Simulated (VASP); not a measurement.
Set up this calculation in VASP 6.6.1, as the native input.

```
Task                   : band structure
Functional             : RPBE
Potentials or basis    : VASP PAW PBE potentials, release 64 (Rh_pv, Nb_sv)
Cutoff                 : 520 eV
k mesh                 : 9 × 9 × 7
Occupations            : fermi-dirac, width 0.05 eV
Spin                   : no spin polarisation
Further INCAR settings : ALGO = Normal; EDIFF = 1e-06
```

The structure of NbRh lies in POSCAR:

```
NbRh
1.0
    2.8420000000      0.0000000000      0.0000000000
    0.0000000000      2.8420000000      0.0000000000
    0.0000000000      0.0000000000      3.8090000000
Rh Nb
1 1
Direct
    0.5000000000      0.5000000000      0.5000000000
    0.0000000000      0.0000000000      0.0000000000
```

The input as run:

INCAR

```
ALGO     = Normal         # electronic algorithm
EDIFF    = 1E-6           # SCF threshold, eV
ENCUT    = 520            # plane-wave cutoff, eV
GGA      = RP             # functional
ISIF     = 2              # what is computed and relaxed
ISMEAR   = -1             # smearing method
LASPH    = T              # aspherical terms in the spheres
LCHARG   = F              # write CHGCAR
LMAXMIX  = 4              # l up to which the mixer works
LREAL    = F              # projectors in reciprocal space
LWAVE    = F              # write WAVECAR
NELM     = 80             # most SCF steps
PREC     = Accurate       # precision mode
SIGMA    = 0.05           # smearing width, eV
```

KPOINTS

```
k-points
0
Gamma
  9 9 7
```

KPOINTS_OPT

```
path GXMGZRAZ,XR,MA
15
line-mode
reciprocal
 0.0000000000  0.0000000000  0.0000000000  G
 0.0000000000  0.5000000000  0.0000000000  X

 0.0000000000  0.5000000000  0.0000000000  X
 0.5000000000  0.5000000000  0.0000000000  M

 0.5000000000  0.5000000000  0.0000000000  M
 0.0000000000  0.0000000000  0.0000000000  G

 0.0000000000  0.0000000000  0.0000000000  G
 0.0000000000  0.0000000000  0.5000000000  Z

 0.0000000000  0.0000000000  0.5000000000  Z
 0.0000000000  0.5000000000  0.5000000000  R

 0.0000000000  0.5000000000  0.5000000000  R
 0.5000000000  0.5000000000  0.5000000000  A

 0.5000000000  0.5000000000  0.5000000000  A
 0.0000000000  0.0000000000  0.5000000000  Z

 0.0000000000  0.5000000000  0.0000000000  X
 0.0000000000  0.5000000000  0.5000000000  R

 0.5000000000  0.5000000000  0.0000000000  M
 0.5000000000  0.5000000000  0.5000000000  A
```

Potentials or basis: VASP PAW PBE potentials, release 64 (Rh_pv, Nb_sv).

Command:

```console
$ cat potpaw_PBE.64/Rh_pv/POTCAR potpaw_PBE.64/Nb_sv/POTCAR > POTCAR
$ mpirun -np 1 vasp_std > vasp.out
```

It gave:

The pressure is 10.8 GPa and the band gap along the path is none (metal or under the smearing width).

Caveat: the PAW data sets were made with another functional, which shifts forces and pressure a little.

It took 27 s on 1 thread of Intel(R) Xeon(R) 6975P-C (Granite Rapids), with other jobs on the host, peak memory 0.18 GiB.
